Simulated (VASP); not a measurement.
**InTe: core levels with PBEsol**

Crystal: InTe.

```
In Te
1.0
     0.00000    6.16000    6.16000
     6.16000    0.00000    6.16000
     6.16000    6.16000    0.00000
In Te
8 8
Direct
  0.00000 0.00000 0.00000
  0.00000 0.00000 0.50000
  0.00000 0.50000 0.00000
  0.00000 0.50000 0.50000
  0.50000 0.00000 0.00000
  0.50000 0.00000 0.50000
  0.50000 0.50000 0.00000
  0.50000 0.50000 0.50000
  0.25000 0.25000 0.25000
  0.25000 0.25000 0.75000
  0.25000 0.75000 0.25000
  0.25000 0.75000 0.75000
  0.75000 0.25000 0.25000
  0.75000 0.25000 0.75000
  0.75000 0.75000 0.25000
  0.75000 0.75000 0.75000
```

```json
{
 "Program": "VASP 6.6.1",
 "Task": "core levels",
 "Functional": "PBEsol",
 "Potentials or basis": "VASP PAW PBE potentials, release 64 (In_d, Te)",
 "Cutoff": "300 eV",
 "k mesh": "5 × 5 × 5",
 "Occupations": "methfessel-paxton, width 0.1 eV",
 "Spin": "no spin polarisation",
 "Further INCAR settings": "ALGO = Normal; EDIFF = 1e-06"
}
```

```
Pressure               : -0.3 GPa
Band gap on the k mesh : none (metal or under the smearing width)
```

Levels at points of the mesh, in eV from the Fermi level:
```csv
k point,band 72,band 73,band 74,band 75,band 76,band 77,band 78,band 79,band 80,band 81
"(0.00, 0.00, 0.00)",-1.33,-1.33,-1.33,-1.33,-1.33,1.09,1.09,1.09,1.09,1.96
```

Core levels (eV, on the scale of the bands):
```tsv
atom	levels
1 In	1s -27737.0, 2s -4143.5, 2p -3717.5, 3s -777.4, 3p -638.0, 3d -421.7, 4s -108.7, 4p -67.2
2 In	1s -27737.0, 2s -4143.5, 2p -3717.5, 3s -777.4, 3p -638.0, 3d -421.7, 4s -108.7, 4p -67.2
3 In	1s -27737.0, 2s -4143.5, 2p -3717.5, 3s -777.4, 3p -638.0, 3d -421.7, 4s -108.7, 4p -67.2
4 In	1s -27737.0, 2s -4143.5, 2p -3717.5, 3s -777.4, 3p -638.0, 3d -421.7, 4s -108.7, 4p -67.2
5 In	1s -27737.0, 2s -4143.5, 2p -3717.5, 3s -777.4, 3p -638.0, 3d -421.7, 4s -108.7, 4p -67.2
6 In	1s -27737.0, 2s -4143.5, 2p -3717.5, 3s -777.4, 3p -638.0, 3d -421.7, 4s -108.7, 4p -67.2
```

Run time: 74 s on 4 MPI ranks on Intel(R) Xeon(R) Platinum 8559C (Emerald Rapids), with other jobs on the host, peak memory 0.42 GiB a rank.

Caveat: the PAW data sets were made with another functional, which shifts forces and pressure a little. The run has no spin-orbit coupling, so splittings on Te are missing.
